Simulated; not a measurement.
# CuO (Tenorite) under changes of volume

One of the cells (10.163 Å³/atom); the others are scaled copies at fixed shape and fractional positions:

```
Cu O
1.0
     2.34465   -1.71340    0.00000
     2.34465    1.71340    0.00000
    -0.86055    0.00000    5.05944
Cu O
2 2
Direct
  0.49680 0.00320 0.50000
  0.00320 0.49680 0.00000
  0.40560 0.57140 0.75370
  0.57140 0.40560 0.25370
```

| Property | Result |
| --- | --- |
| Program | unnamed code |
| Functional | RPBE |
| Potentials or basis | built-in PAW |
| Cutoff | 420 eV (not typed: the program's choice for these potentials) |
| k mesh | 10 × 10 × 5 |
| Occupations | fermi-dirac, width 0.05 eV |
| Spin | no spin polarisation |

```tsv
volume (Å³/atom)	energy over the lowest point (meV/atom)	pressure (GPa)	largest force (eV/Å)
9.553	90.39	25.0	0.989
9.756	61.94	19.9	0.917
9.959	39.65	15.4	0.849
10.163	22.83	11.3	0.786
10.366	10.95	7.6	0.727
10.569	?	?	?
10.772	0.00	1.3	0.685
```

Q: What does the run at 10.569 Å³/atom give?

A: Energy over the lowest point 3.50 meV/atom; pressure 4.3 GPa; largest force 0.695 eV/Å.

Worked out: A Birch-Murnaghan fit of order 3 (a polynomial in V^(-2/3)) to the other rows has its minimum at 10.87 Å³/atom, just outside them, with B0 = V·E''(V) = 141 GPa and B' = 4.9 at fixed shape and positions, which overstates the stiffness. It gives 3.52 meV/atom at 10.569 Å³/atom, against the run's 3.50, and -dE/dV = 4.3 GPa, against 4.3.

Energies are extrapolated to zero smearing.

Caveats: the run has no spin polarisation; the PAW data sets come from PBE, with cores solved anew for the run's functional, which leaves a small shift of forces and pressure.

Run times: 7 timed runs behind this (RPBE single point; inputs of 4 atoms) took 8.9 to 13 s of wall time each (median 9.2 s), on 2 threads of Arm Neoverse V1. Launch command: `dft run input.yaml --threads 2 --pin off --max-ram 5632MiB --backend cpu --events-out ev --progress --plain --runs-dir out`. The hosts were shared, and the program was a development build.
